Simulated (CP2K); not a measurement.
MgTl under changes of volume

One of the cells (23.877 Å³/atom); the others are scaled copies at fixed shape and fractional positions:

```
Tl Mg
1.0
     3.62800    0.00000    0.00000
     0.00000    3.62800    0.00000
     0.00000    0.00000    3.62800
Tl Mg
1 1
Direct
  0.50000 0.50000 0.50000
  0.00000 0.00000 0.00000
```

* Program: CP2K 2026.2
* Functional: LDA
* Potentials or basis: GTH_POTENTIALS Tl GTH-PADE-q13, Mg GTH-PADE-q10; TZVP-MOLOPT-PBE-GTH basis
* Density cutoff: 19048 eV
* k mesh: 7 × 7 × 7
* Occupations: fermi-dirac, width 0.01 eV
* Spin: no spin polarisation

```tsv
volume (Å³/atom)	energy over the lowest point (meV/atom)	pressure (GPa)
22.444	?	?
22.922	0.00	-0.3
23.399	2.37	-1.2
23.877	7.23	-2.0
24.354	14.89	-2.7
24.832	24.05	-3.4
25.309	34.96	-3.9
```

Question: What does the run at 22.444 Å³/atom give?

Answer: Energy over the lowest point 0.39 meV/atom; pressure 0.7 GPa.

Worked out: A Birch-Murnaghan fit of order 3 (a polynomial in V^(-2/3)) to the other rows has its minimum at 22.83 Å³/atom, just outside them, with B0 = V·E''(V) = 56 GPa (rough, since the energies scatter). It gives 1.11 meV/atom at 22.444 Å³/atom, against the run's 0.39, and -dE/dV = 1.0 GPa, against 0.7.

Energies are extrapolated to zero smearing.

Caveats: the basis of atomic orbitals isn't converged, which shifts pressures, moduli and gaps.

Timing: 7 timed runs behind this (LDA single point; inputs of 2 atoms) took 21 to 30 s of wall time each (median 25 s), on one thread of Arm Neoverse V2. Launch command: `OMP_NUM_THREADS=1 cp2k.psmp -i mgtl_eos.inp -o mgtl_eos.out`. The hosts were shared with other jobs, which can slow a run.
